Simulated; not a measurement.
input.yaml

```yaml
crystal:
  lattice:
    - [-1.8921, 1.8921, 4.7573]
    - [1.8921, -1.8921, 4.7573]
    - [1.8921, 1.8921, -4.7573]
  atoms:
    - { symbol: Ti, position: [0.0, 0.0, 0.0] }
    - { symbol: Ti, position: [0.75, 0.25, 0.5] }
    - { symbol: O, position: [0.2081, 0.2081, 0.0] }
    - { symbol: O, position: [0.9581, 0.4581, 0.5] }
    - { symbol: O, position: [0.5419, 0.0419, 0.5] }
    - { symbol: O, position: [0.7919, 0.7919, 0.0] }
basis:
  ecutwfc: 420
kpoints:
  mp_grid: { grid: [10, 10, 10] }
hamiltonian:
  xc: pbe
scf:
  occupations: { method: gaussian, width: 0.02 }
output:
  forces: true
  stress: true
  eigenvalues: true
relax:
  adjacent_minimum: "off"
  f_tol: 0.005
  max_steps: 80
  cell: { stress_tol: 0.05 }
```

Command:
```bash
dft run input.yaml --threads 2 --pin off --max-ram 5120MiB --backend cpu --events-out ev --progress --plain --runs-dir out
```

Theory: DFT PBE, scalar-relativistic, plane waves, PAW.

Part of what the program printed, abridged:

```
Pseudopotentials: kind: paw
Pseudopotential: Ti, paw, valence charge 12, recommended cutoff 420 eV (normal)
Pseudopotential: O, paw, valence charge 6, recommended cutoff 420 eV (normal)
Functional definition: PBE
Crystal: 6 atoms, lattice volume = 68.125 Å³
Basis set: ecut = 420 eV, 1315 PW (Γ), FFT grids on a1+a3, a2+a3, a3, exchange–correlation on 54×54×80 points (8 copies of the dense FFT grid, shifted against one another)
Bands: 30, of which v1, the nominal top of the filled ones, is band 24 counted from 1 (23 counted from 0)
Symmetry: 16 space group operations
Space group: I41/amd (ITA 141), of the structure as read, at distance tolerance 4.1e-5 Å
k-points: 102 of 1000
Initial density: superposition of atomic densities (neutral atoms: chi_scale 0, normalization atom), corrected by the library's trained network
Initial wavefunctions: pseudopotential atomic-orbital guess
Functional: x = pbe(κ = 0.804, μ = 0.21951497), c = pbe(β = 0.06672455)
SCF iter   1: F=—  HF=-7277.469275 eV  |F-HF|=—  |Δ(HF+E_count)|=         —  Δρ=3.44e-3  dr2=3.13e-3  ethr=1.77e-3  ⟨swp⟩=5.5  Hψ=12754  notcnv=0
SCF iter   2: F=—  HF=-7277.470921 eV  |F-HF|=—  |Δ(HF+E_count)|=   1.65e-3  Δρ=2.62e-3  dr2=3.47e-3  ethr=6.53e-6  ⟨swp⟩=2.9  Hψ=6680  notcnv=0  defer=169
SCF iter   3: F=—  HF=-7277.470788 eV  |F-HF|=—  |Δ(HF+E_count)|=   1.33e-4  Δρ=1.47e-3  dr2=1.01e-3  ethr=6.53e-6  ⟨swp⟩=2.0  Hψ=4949  notcnv=0  defer=169
SCF iter   4: F=—  HF=-7277.470903 eV  |F-HF|=—  |Δ(HF+E_count)|=   1.15e-4  Δρ=6.33e-4  dr2=1.75e-4  ethr=2.11e-6  ⟨swp⟩=2.1  Hψ=3514  notcnv=0  defer=169
SCF iter   5: F=—  HF=-7277.470941 eV  |F-HF|=—  |Δ(HF+E_count)|=   3.78e-5  Δρ=1.36e-4  dr2=8.05e-6  ethr=3.64e-7  ⟨swp⟩=2.0  Hψ=3777  notcnv=0  defer=169
SCF iter   6: F=—  HF=-7277.470801 eV  |F-HF|=—  |Δ(HF+E_count)|=   1.40e-4  Δρ=1.25e-5  dr2=2.56e-8  ethr=2.08e-10  ⟨swp⟩=7.0  Hψ=15277  notcnv=0
SCF iter   7: F=-7277.470801 eV  HF=-7277.470801 eV  |F-HF|=1.86e-10  |Δ(HF+E_count)|=   5.98e-8  Δρ=1.40e-6  dr2=7.95e-10  ethr=5.34e-11  ⟨swp⟩=1.9  Hψ=10099  notcnv=0
SCF 1 converged in 7 iterations: F = -7277.470801 eV  dr2 = 7.95e-10
relax step   1: F+E_penalty+E_count = -7277.47080114 eV  Δ(F+E_penalty+E_count) = +0.000e0 eV  max|allowed force component| = 1.020e-1 eV/Å  Δτ_max = 0.0000 Å  P = +5.169 GPa  Ω = 68.125 Å³  (7 SCF iters, dr2 threshold 1.00e-7 eV, accepted)
Crystal: 6 atoms, lattice volume = 69.316 Å³
Basis set: ecut = 420 eV, 1341 PW (Γ), FFT grids on a1+a3, a2+a3, a3, exchange–correlation on 54×54×80 points (8 copies of the dense FFT grid, shifted against one another)
Initial density: handed on by an earlier stage of this run
Initial wavefunctions: those handed on with the density
SCF iter   1: F=—  HF=-7277.491483 eV  |F-HF|=—  |Δ(HF+E_count)|=         —  Δρ=2.94e-3  dr2=5.28e-3  ethr=1.03e-5  ⟨swp⟩=1.3  Hψ=17893  notcnv=0
SCF iter   2: F=—  HF=-7277.491281 eV  |F-HF|=—  |Δ(HF+E_count)|=   2.01e-4  Δρ=2.92e-3  dr2=5.79e-3  ethr=1.03e-5  ⟨swp⟩=2.0  Hψ=5304  notcnv=0
SCF iter   3: F=—  HF=-7277.490321 eV  |F-HF|=—  |Δ(HF+E_count)|=   9.61e-4  Δρ=8.28e-4  dr2=4.83e-4  ethr=1.03e-5  ⟨swp⟩=2.0  Hψ=4943  notcnv=0
SCF iter   4: F=—  HF=-7277.490122 eV  |F-HF|=—  |Δ(HF+E_count)|=   1.99e-4  Δρ=2.35e-4  dr2=3.13e-5  ethr=1.01e-6  ⟨swp⟩=2.0  Hψ=4044  notcnv=0
SCF iter   5: F=—  HF=-7277.490137 eV  |F-HF|=—  |Δ(HF+E_count)|=   1.49e-5  Δρ=5.23e-5  dr2=9.29e-7  ethr=6.52e-8  ⟨swp⟩=2.0  Hψ=4669  notcnv=0
SCF iter   6: F=-7277.490137 eV  HF=-7277.490137 eV  |F-HF|=6.56e-9  |Δ(HF+E_count)|=   5.82e-7  Δρ=5.78e-6  dr2=1.92e-8  ethr=1.25e-9  ⟨swp⟩=5.5  Hψ=12243  notcnv=0
SCF 2 converged in 6 iterations: F = -7277.490137 eV  dr2 = 1.92e-8
relax step   2: F+E_penalty+E_count = -7277.49013727 eV  Δ(F+E_penalty+E_count) = -1.934e-2 eV  max|allowed force component| = 3.241e-2 eV/Å  Δτ_max = 0.0058 Å  P = +1.473 GPa  Ω = 69.316 Å³  energy of the carried Pulay correction = -5.025e-3 eV  (6 SCF iters, dr2 threshold 6.00e-7 eV, accepted)
Crystal: 6 atoms, lattice volume = 69.851 Å³
Basis set: ecut = 420 eV, 1349 PW (Γ), FFT grids on a1+a3, a2+a3, a3, exchange–correlation on 54×54×80 points (8 copies of the dense FFT grid, shifted against one another)
SCF iter   1: F=—  HF=-7277.491169 eV  |F-HF|=—  |Δ(HF+E_count)|=         —  Δρ=1.26e-3  dr2=9.31e-4  ethr=2.39e-6  ⟨swp⟩=2.4  Hψ=17109  notcnv=0
SCF iter   2: F=—  HF=-7277.491018 eV  |F-HF|=—  |Δ(HF+E_count)|=   1.51e-4  Δρ=6.34e-4  dr2=3.05e-4  ethr=1.94e-6  ⟨swp⟩=2.0  Hψ=4692  notcnv=0
SCF iter   3: F=—  HF=-7277.490812 eV  |F-HF|=—  |Δ(HF+E_count)|=   2.06e-4  Δρ=2.99e-4  dr2=7.60e-5  ethr=6.35e-7  ⟨swp⟩=2.0  Hψ=3874  notcnv=0
SCF iter   4: F=—  HF=-7277.490814 eV  |F-HF|=—  |Δ(HF+E_count)|=   1.83e-6  Δρ=1.25e-4  dr2=1.77e-5  ethr=1.58e-7  ⟨swp⟩=2.0  Hψ=4691  notcnv=0
SCF iter   5: F=—  HF=-7277.490818 eV  |F-HF|=—  |Δ(HF+E_count)|=   4.13e-6  Δρ=2.77e-5  dr2=1.01e-6  ethr=3.70e-8  ⟨swp⟩=2.0  Hψ=4299  notcnv=0
SCF iter   6: F=-7277.490819 eV  HF=-7277.490819 eV  |F-HF|=5.67e-8  |Δ(HF+E_count)|=   1.15e-6  Δρ=6.14e-6  dr2=3.71e-8  ethr=1.25e-9  ⟨swp⟩=4.9  Hψ=11703  notcnv=0
SCF 3 converged in 6 iterations: F = -7277.490819 eV  dr2 = 3.71e-8
relax step   3: F+E_penalty+E_count = -7277.49081909 eV  Δ(F+E_penalty+E_count) = -6.818e-4 eV  max|allowed force component| = 5.928e-3 eV/Å  Δτ_max = 0.0044 Å  P = -0.023 GPa  Ω = 69.851 Å³  energy of the carried Pulay correction = -7.256e-3 eV  (6 SCF iters, dr2 threshold 6.00e-7 eV, accepted)
Crystal: 6 atoms, lattice volume = 69.878 Å³
Basis set: ecut = 420 eV, 1365 PW (Γ), FFT grids on a1+a3, a2+a3, a3, exchange–correlation on 54×54×80 points (8 copies of the dense FFT grid, shifted against one another)
SCF iter   1: F=—  HF=-7277.491163 eV  |F-HF|=—  |Δ(HF+E_count)|=         —  Δρ=4.32e-4  dr2=5.91e-5  ethr=6.76e-8  ⟨swp⟩=3.0  Hψ=18886  notcnv=0
SCF iter   2: F=—  HF=-7277.490976 eV  |F-HF|=—  |Δ(HF+E_count)|=   1.87e-4  Δρ=2.25e-4  dr2=1.83e-5  ethr=6.76e-8  ⟨swp⟩=2.7  Hψ=4760  notcnv=0
SCF iter   3: F=—  HF=-7277.490978 eV  |F-HF|=—  |Δ(HF+E_count)|=   1.20e-6  Δρ=1.30e-4  dr2=1.09e-5  ethr=3.81e-8  ⟨swp⟩=2.0  Hψ=4644  notcnv=0
SCF iter   4: F=—  HF=-7277.490976 eV  |F-HF|=—  |Δ(HF+E_count)|=   1.71e-6  Δρ=2.86e-5  dr2=4.05e-7  ethr=2.28e-8  ⟨swp⟩=2.0  Hψ=4121  notcnv=0
SCF iter   5: F=-7277.490976 eV  HF=-7277.490976 eV  |F-HF|=1.90e-8  |Δ(HF+E_count)|=   2.02e-7  Δρ=5.93e-6  dr2=2.19e-8  ethr=5.06e-10  ⟨swp⟩=4.0  Hψ=9994  notcnv=0
SCF 4 converged in 5 iterations: F = -7277.490976 eV  dr2 = 2.19e-8
relax step   4: F+E_penalty+E_count = -7277.49097612 eV  Δ(F+E_penalty+E_count) = -1.570e-4 eV  max|allowed force component| = 2.758e-3 eV/Å  Δτ_max = 0.0025 Å  P = -0.008 GPa  Ω = 69.878 Å³  energy of the carried Pulay correction = -7.367e-3 eV  (5 SCF iters, dr2 threshold 2.43e-7 eV, accepted)
Initial wavefunctions: pseudopotential atomic-orbital guess (no wavefunctions were taken with the density)
SCF iter   1: F=—  HF=-7277.499660 eV  |F-HF|=—  |Δ(HF+E_count)|=         —  Δρ=3.07e-4  dr2=8.03e-6  ethr=2.65e-8  ⟨swp⟩=3.0  Hψ=20752  notcnv=0
SCF iter   2: F=—  HF=-7277.499726 eV  |F-HF|=—  |Δ(HF+E_count)|=   6.57e-5  Δρ=1.56e-4  dr2=3.98e-6  ethr=1.67e-8  ⟨swp⟩=2.0  Hψ=4692  notcnv=0
SCF iter   3: F=—  HF=-7277.499790 eV  |F-HF|=—  |Δ(HF+E_count)|=   6.42e-5  Δρ=7.82e-5  dr2=7.52e-7  ethr=8.30e-9  ⟨swp⟩=2.0  Hψ=4093  notcnv=0
SCF iter   4: F=—  HF=-7277.499808 eV  |F-HF|=—  |Δ(HF+E_count)|=   1.80e-5  Δρ=8.43e-6  dr2=1.54e-8  ethr=1.57e-9  ⟨swp⟩=2.0  Hψ=4595  notcnv=0
SCF iter   5: F=—  HF=-7277.499808 eV  |F-HF|=—  |Δ(HF+E_count)|=   6.10e-8  Δρ=1.24e-6  dr2=6.08e-10  ethr=3.20e-11  ⟨swp⟩=2.0  Hψ=5188  notcnv=0
SCF iter   6: F=—  HF=-7277.499808 eV  |F-HF|=—  |Δ(HF+E_count)|=   2.49e-9  Δρ=3.09e-7  dr2=7.87e-11  ethr=1.00e-12  ⟨swp⟩=5.0  Hψ=10649  notcnv=0
SCF iter   7: F=-7277.499808 eV  HF=-7277.499808 eV  |F-HF|=3.64e-12  |Δ(HF+E_count)|=  9.64e-11  Δρ=1.26e-7  dr2=1.18e-11  ethr=1.00e-12  ⟨swp⟩=4.1  Hψ=9974  notcnv=0
SCF 5 converged in 7 iterations: F = -7277.499808 eV  dr2 = 1.18e-11
Crystal: 6 atoms, lattice volume = 69.984 Å³
SCF iter   1: F=—  HF=-7277.499694 eV  |F-HF|=—  |Δ(HF+E_count)|=         —  Δρ=2.85e-4  dr2=3.07e-5  ethr=8.27e-8  ⟨swp⟩=3.0  Hψ=17912  notcnv=0
SCF iter   2: F=—  HF=-7277.499507 eV  |F-HF|=—  |Δ(HF+E_count)|=   1.87e-4  Δρ=1.59e-4  dr2=9.81e-6  ethr=6.40e-8  ⟨swp⟩=2.0  Hψ=4211  notcnv=0
SCF iter   3: F=—  HF=-7277.499508 eV  |F-HF|=—  |Δ(HF+E_count)|=   1.28e-6  Δρ=8.75e-5  dr2=3.74e-6  ethr=2.04e-8  ⟨swp⟩=2.2  Hψ=4169  notcnv=0
SCF iter   4: F=-7277.499509 eV  HF=-7277.499509 eV  |F-HF|=1.38e-7  |Δ(HF+E_count)|=   9.79e-7  Δρ=1.64e-5  dr2=1.71e-7  ethr=5.74e-10  ⟨swp⟩=3.1  Hψ=11707  notcnv=0
SCF 6 converged in 4 iterations: F = -7277.499509 eV  dr2 = 1.71e-7
relax step   6: F+E_penalty+E_count = -7277.49950948 eV  Δ(F+E_penalty+E_count) = +2.986e-4 eV  max|allowed force component| = 5.642e-4 eV/Å  Δτ_max = 0.0025 Å  P = +0.012 GPa  Ω = 69.984 Å³  energy of the carried Pulay correction = -4.513e-4 eV  (4 SCF iters, dr2 threshold 2.76e-7 eV, accepted)
SCF iter   1: F=—  HF=-7277.499947 eV  |F-HF|=—  |Δ(HF+E_count)|=         —  Δρ=9.40e-5  dr2=3.58e-7  ethr=6.49e-9  ⟨swp⟩=3.7  Hψ=22198  notcnv=0
SCF iter   2: F=—  HF=-7277.499856 eV  |F-HF|=—  |Δ(HF+E_count)|=   9.08e-5  Δρ=4.85e-5  dr2=1.74e-7  ethr=7.45e-10  ⟨swp⟩=2.1  Hψ=5523  notcnv=0
SCF iter   3: F=—  HF=-7277.499884 eV  |F-HF|=—  |Δ(HF+E_count)|=   2.81e-5  Δρ=2.10e-5  dr2=6.96e-8  ethr=3.63e-10  ⟨swp⟩=2.0  Hψ=4216  notcnv=0
SCF iter   4: F=—  HF=-7277.499890 eV  |F-HF|=—  |Δ(HF+E_count)|=   5.26e-6  Δρ=4.80e-6  dr2=7.02e-9  ethr=1.45e-10  ⟨swp⟩=2.0  Hψ=4072  notcnv=0
SCF iter   5: F=—  HF=-7277.499890 eV  |F-HF|=—  |Δ(HF+E_count)|=   2.40e-7  Δρ=1.13e-6  dr2=5.79e-10  ethr=1.46e-11  ⟨swp⟩=2.0  Hψ=4115  notcnv=0
SCF iter   6: F=-7277.499890 eV  HF=-7277.499890 eV  |F-HF|=5.28e-11  |Δ(HF+E_count)|=   1.36e-8  Δρ=3.30e-7  dr2=5.92e-11  ethr=1.00e-12  ⟨swp⟩=3.0  Hψ=12069  notcnv=0
SCF 7 converged in 6 iterations: F = -7277.499890 eV  dr2 = 5.92e-11
SCF converged after 6 iterations
Free energy (F): -7277.499890 eV
Harris-Foulkes:  -7277.499890 eV  (|F-HF|=5.28e-11)
Internal energy: -7277.499890 eV  (E = F + TS)
E sigma→0 (E₀):  -7277.499890 eV
Fermi energy:    8.032631 eV
--- Per-component energies (eV) ---
  E_band       = -471.241068
  E_kinetic    = 1244.871511
  E_local      = -3615.910227  (includes V_loc(G=0)·N_el)
  E_nonlocal   = 196.372625
  E_hartree    = 1400.987087
  E_xc         = -492.102940
  E_vxc        = -623.124880  (∫ρ·V_xc dr)
  E_paw        = -2721.734704  (= ΣΔE_a)
  E_vpaw       = -475.434431  (= ΣTr[D̂ρ^β])
  E_aug_tail   = 0.010154  (compensation charges beyond the density's cutoff)
  E_ewald      = -3289.993395
  E_smearing   =  0.000000  (= −TS)
--- Forces (eV/Å), atoms counted from 1 ---
  atom   1  Ti     0.00000000     0.00000000     0.00000000
  atom   2  Ti     0.00000000     0.00000000     0.00000000
  atom   3  O      0.00000000     0.00000000     0.00059147
  atom   4  O      0.00000000     0.00000000     0.00059147
  atom   5  O      0.00000000     0.00000000    -0.00059147
  atom   6  O      0.00000000     0.00000000    -0.00059147
--- Stress (GPa, compression-positive) ---
        0.002151       0.000000       0.000000
        0.000000       0.002151       0.000000
        0.000000       0.000000       0.049396
  P = ⅓ Tr σ = 0.0179 GPa (0.179 kbar)
--- Band table (eV; the first three rows and the last of 102) ---
  k-point 0: bands = ["-49.4279", "-49.3761", "-25.8684", "-25.6519", "-25.6519", "-25.5898", "-25.5898", "-25.5131", "-10.5811", "-9.5615", "-9.4877", "-9.1072", "3.0931", "3.1970", "3.1970", "3.5999", "4.9845", "4.9845", "5.0119", "6.1830", "6.1830", "6.1916", "6.5549", "6.5549", "9.1000", "9.7685", "10.9564", "10.9564", "10.9621", "10.9621"]
  k-point 1: bands = ["-49.4263", "-49.3770", "-25.8672", "-25.6683", "-25.6576", "-25.5991", "-25.5902", "-25.5102", "-10.4889", "-9.5068", "-9.4490", "-9.0833", "2.9979", "3.0812", "3.0873", "3.6144", "4.7916", "5.0734", "5.1216", "5.9641", "5.9830", "6.0961", "6.2379", "6.6699", "9.5085", "9.8310", "10.5335", "10.7384", "10.7950", "10.9076"]
  k-point 2: bands = ["-49.4216", "-49.3797", "-25.8640", "-25.7080", "-25.6721", "-25.6236", "-25.5890", "-25.5082", "-10.2344", "-9.3692", "-9.3428", "-9.0227", "2.6298", "2.8487", "3.0403", "3.7104", "4.3885", "4.8726", "5.0813", "5.3422", "5.4066", "5.8493", "6.3831", "6.7746", "9.8664", "10.0895", "10.2578", "10.5619", "10.6022", "11.0318"]
  k-point 101: bands = ["-49.4020", "-49.4020", "-25.6936", "-25.6936", "-25.6723", "-25.6723", "-25.5691", "-25.5691", "-10.0360", "-10.0360", "-9.3550", "-9.3550", "3.2747", "3.2747", "3.3454", "3.3454", "5.0060", "5.0060", "5.6455", "5.6455", "5.7415", "5.7415", "6.8736", "6.8736", "9.4234", "9.4234", "10.6847", "10.6847", "11.2434", "11.2434"]
--- Relaxed structure (5 steps of the walk, 5 accepted, 2 SCFs on fresh bases) ---
  F+E_penalty+E_count = -7277.49989000 eV   max|allowed force component| = 5.915e-4 eV/Å   (the final SCF, on the basis selected at the relaxed cell)
  cell:  # Å, volume = 69.9836 Å³
    - [-1.89960826, 1.89960826, 4.84850694]
    - [1.89960826, -1.89960826, 4.84850694]
    - [1.89960826, 1.89960826, -4.84850694]
  atoms:
    - { symbol: Ti, position: [0.0, 0.0, 0.0] }
    - { symbol: Ti, position: [0.75, 0.25000000, 0.5] }
    - { symbol: O, position: [0.20649474, 0.20649474, 0.0] }
    - { symbol: O, position: [0.95649474, 0.45649474, 0.50000000] }
    - { symbol: O, position: [0.54350525, 0.04350525, 0.50000000] }
    - { symbol: O, position: [0.79350525, 0.79350525, 0.0] }
```

The relaxation met its thresholds.

Time: 40 s on 2 threads of Arm Neoverse V2, with other jobs on the host, peak memory 0.46 GiB.